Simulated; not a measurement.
Method: DFT PBE, scalar-relativistic, plane waves, PAW. All cells share a 420 eV cutoff and Γ-centred k meshes spaced at most about 0.3 Å⁻¹ (about 0.25 or finer for metals, 2π included). No spin polarisation.

Each guess is relaxed in cell and atoms at zero pressure, on a coarse mesh first where it starts far from rest and then on a converged one. The steps can't lower the symmetry of the start, but it can rise. Energies are static (0 K, no zero-point motion).

Two unrelaxed guesses for ZnSn2N2:

A.

```yaml
crystal:
  lattice:
    - [4.26839, 0.00000, 0.00000]
    - [0.00000, 4.26839, 0.00000]
    - [0.00000, 0.00000, 6.03517]
  atoms:
    - { symbol: Zn, position: [0.50000, 0.50000, 0.61878] }
    - { symbol: Sn, position: [0.50000, 0.00000, 0.04670] }
    - { symbol: Sn, position: [0.00000, 0.50000, 0.04670] }
    - { symbol: N, position: [0.50000, 0.50000, 0.98573] }
    - { symbol: N, position: [0.00000, 0.00000, 0.80283] }
```

B.

```yaml
crystal:
  lattice:
    - [3.97129, 0.00000, 0.00000]
    - [-1.98564, 3.43924, 0.00000]
    - [0.00000, 0.00000, 7.89685]
  atoms:
    - { symbol: Zn, position: [0.00000, 0.00000, 0.50000] }
    - { symbol: Sn, position: [0.00000, 0.00000, 0.17997] }
    - { symbol: Sn, position: [0.00000, 0.00000, 0.82003] }
    - { symbol: N, position: [0.33333, 0.66667, 0.50000] }
    - { symbol: N, position: [0.66667, 0.33333, 0.50000] }
```

Question: Which guess leads to the lower structure, and by how much?

Answer: A ends lower, by 0.85 eV/atom. A: P4mm at 22.0 Å³/atom → P4mm at 18.8 Å³/atom; B: P6/mmm at 21.6 Å³/atom → P6/mmm at 21.1 Å³/atom. Counting N atoms around Sn and Zn (those within 1.25 times the shortest such distance or 1.15 times the sum of covalent radii; the shortest distance is added where it is long for a bond), the end of A has Zn 1, Sn 4 and the end of B has Zn 6, Sn 6 from 4.0 Å. End of A. Conventional cell: a = 4.345 Å, c = 4.988 Å. Around Zn lies 1 N at 1.92 Å; around Sn lie 4 N at 2.27–2.36 Å; N on its first site has 1 Zn at 1.92 Å and 4 Sn at 2.36 Å; 1 more site not described. End of B. Conventional cell: a = 3.504 Å, c = 9.933 Å. Around Zn lie 6 N at 2.02 Å and 2 Sn at 3.44 Å; around Sn lie 1 Sn at 3.05 Å, 1 Zn at 3.44 Å, 6 Sn at 3.50 Å and 6 N at 3.99 Å; around N lie 3 N at 2.02 Å, 3 Zn at 2.02 Å, 6 N at 3.50 Å and 6 Sn at 3.99 Å.

Cells without such a test can be saddle points. Shaken at random and relaxed again, the end of A falls into a cell with space group Pm (No. 6), 0.33 eV/atom lower, so it is a saddle point or a shallow minimum. Neither end is the lowest form computed: that has space group C2 (No. 5) and lies 0.39 eV/atom below the better end. Even the lowest of the cells shown lies +0.64 eV/atom against the elements. No dispersion correction is applied, so the spacing and binding between layers, chains or molecules are poorly described (P6/mmm), and this can change margins and order among such cells. Some types were kept out of the candidates beforehand, so the set may lack a known form.
